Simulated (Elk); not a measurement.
## HfS2: Fourier components of the all-electron density

```
Hf S
1.0
     3.63966    0.00000    0.00000
    -1.81983    3.15204    0.00000
     0.00000    0.00000    6.05556
Hf S
1 2
Direct
  0.00000 0.00000 0.00000
  0.66667 0.33333 0.76395
  0.33333 0.66667 0.23605
```

Atoms are numbered in the order listed.

Conventional cell: a = 3.640 Å, b = 3.640 Å, c = 6.056 Å, α = 90.00°, β = 90.00°, γ = 120.00°. Hf (atom 1) is surrounded by 6 S at 2.54 Å. Around S (atom 2) lie 3 Hf at 2.54 Å.

Structure from Materials Project entry mp-985829 (possibly hypothetical), not relaxed further.

No spin–orbit coupling, which matters for the heavy atoms here.

Level of theory: Elk 11.2.3 with local patches, DFT, PBE, all-electron APW+lo, Dirac cores, scalar-relativistic bands.

The runs use a Γ-centred 9×9×5 k mesh, Fermi–Dirac smearing of 0.0272 eV, R·Kmax = 8 on the mean sphere radius, lmax = 10, no spin polarisation; local orbitals for empty d or f shells were added to the species files; no run of a second program bears this one out, and levels, gaps and moments can depend on Elk's basis and start.

|F| is in electrons for the cell listed above (3 atoms), for atoms at rest (no thermal factor, no anomalous dispersion); h k l refer to that cell's reciprocal vectors, one member of each set of equal d and |F|.

| h k l | count | d (Å) | sin θ/λ (1/Å) | F modulus (e) |
| --- | --- | --- | --- | --- |
| 0 0 1 | 2 | 6.0556 | 0.083 | 71.53 |
| 0 1 0 | 6 | 3.1520 | 0.159 | 51.07 |
| 0 0 2 | 2 | 3.0278 | 0.165 | 39.04 |
| 0 1 1 | 6 | 2.7959 | 0.179 | 81.55 |
| 1 -1 -1 | 6 | 2.7959 | 0.179 | 40.59 |
| 0 1 2 | 6 | 2.1836 | 0.229 | 72.34 |
| 1 -1 -2 | 6 | 2.1836 | 0.229 | 65.66 |
| 0 0 3 | 2 | 2.0185 | 0.248 | 52.01 |
| 1 1 0 | 6 | 1.8198 | 0.275 | ? |
| 1 -2 1 | 12 | 1.7428 | 0.287 | ? |
| 0 1 3 | 6 | 1.6998 | 0.294 | 41.61 |
| 1 0 3 | 6 | 1.6998 | 0.294 | 71.93 |
| 2 -2 0 | 6 | 1.5760 | 0.317 | 44.00 |
| 1 -2 -2 | 12 | 1.5598 | 0.321 | 35.54 |
| 2 0 1 | 6 | 1.5252 | 0.328 | 66.12 |
| 0 2 1 | 6 | 1.5252 | 0.328 | 36.73 |
| 0 0 4 | 2 | 1.5139 | 0.330 | ? |
| 2 -2 -2 | 6 | 1.3980 | 0.358 | 60.78 |
| 2 -2 2 | 6 | 1.3980 | 0.358 | 56.19 |
| 1 -1 4 | 6 | 1.3647 | 0.366 | 37.22 |

(1) Fill in the row 1 -2 1.

(2) Fill in the row 1 1 0.

(3) Fill in the row 0 0 4.

(4) What is F(000)?

## Answers

(1) |F| = 56.44 e.

(2) |F| = 74.46 e.

(3) |F| = 68.02 e.

(4) The number of electrons in the cell, 104.

Cost: the Elk run behind this (3 atoms in its input) took 2.1 min on one thread of Intel Xeon Platinum 8488C (Sapphire Rapids). Launch command: `OMP_NUM_THREADS=1 elk`. The host was shared with other jobs, which can slow a run.
